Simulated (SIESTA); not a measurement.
The system is NiS (Millerite).

```
Ni S
1.0
     4.80950    2.77677    1.04997
    -4.80950    2.77677    1.04997
     0.00000   -5.55353    1.04997
Ni S
3 3
Direct
  0.26362 0.00019 0.00019
  0.00019 0.00019 0.26362
  0.00019 0.26362 0.00019
  0.39160 0.72880 0.72880
  0.72880 0.72880 0.39160
  0.72880 0.39160 0.72880
```

```yaml
Program: SIESTA 5.4.2
Task: relaxation of cell and atoms
Functional: PBE
Potentials_or_basis: PseudoDojo 0.4 standard (PBE files)
Basis: SZ (energy shift 0.01 Ry)
Grid_cutoff: 800 Ry
Energy_shift: 0.01 Ry
k_mesh: 6 × 6 × 6
Occupations: fermi-dirac, width 0.05 eV
Spin: collinear spin, ferromagnetic start
Starting_moments: "[1.0, 1.0, 1.0, 0.0, 0.0, 0.0] μB"
```

At the start: pressure 16.2 GPa; volume 14.02 Å³/atom.

Problem. Where does the relaxation end?

Solution. Over 12 steps the energy falls by 87.7 meV/atom and the volume is 15.52 Å³/atom (+10.7 %); space group R3m (No. 160, to 0.05 Å); moment 0.00 μB per cell.

Step by step:
```csv
step,energy change (eV),largest force (eV/Å),pressure (GPa),volume (Å³)
1,0.0000,0.8551,16.21,84.13
2,-0.1726,0.7464,12.16,85.91
3,-0.4432,0.5154,4.01,90.63
4,-0.4971,0.3529,0.04,93.43
5,-0.5020,0.3073,-0.37,93.84
6,-0.4866,0.2219,4.13,90.34
7,-0.4974,0.1647,3.53,90.63
8,-0.5206,0.1236,1.00,92.48
9,-0.5203,0.1222,1.28,92.01
10,-0.5248,0.0748,-0.14,93.33
11,-0.5260,0.0241,0.21,92.94
12,-0.5260,0.0039,0.02,93.13
```

Final structure:
```xyz
6
Lattice="4.9338 2.8485 1.1044 -4.9338 2.8485 1.1044 0.0000 -5.6970 1.1044" Properties=species:S:1:pos:R:3 pbc="T T T"
Ni    1.3097    0.7561    0.3284
Ni    0.0000   -1.5122    0.3284
Ni   -1.3097    0.7561    0.3284
S    -1.6306   -0.9414    2.0054
S     0.0000    1.8828    2.0054
S     1.6306   -0.9414    2.0054
```

Caveat: the basis has no polarisation orbitals; short orbitals over semicore shells can move pressures by several GPa; the volume moved by +11 % from the deposited cell, more than functionals usually miss; the basis of atomic orbitals isn't converged, which shifts pressures, moduli and gaps.

Run time: the PBE cell relaxation behind this (6 atoms in its input) needed 13 min of wall time on one thread of Intel Xeon Platinum 8259CL (Skylake/Cascade Lake). Launch command: `siesta < NiS.fdf > NiS.out 2>&1`. The host was shared with other jobs, which can slow a run.
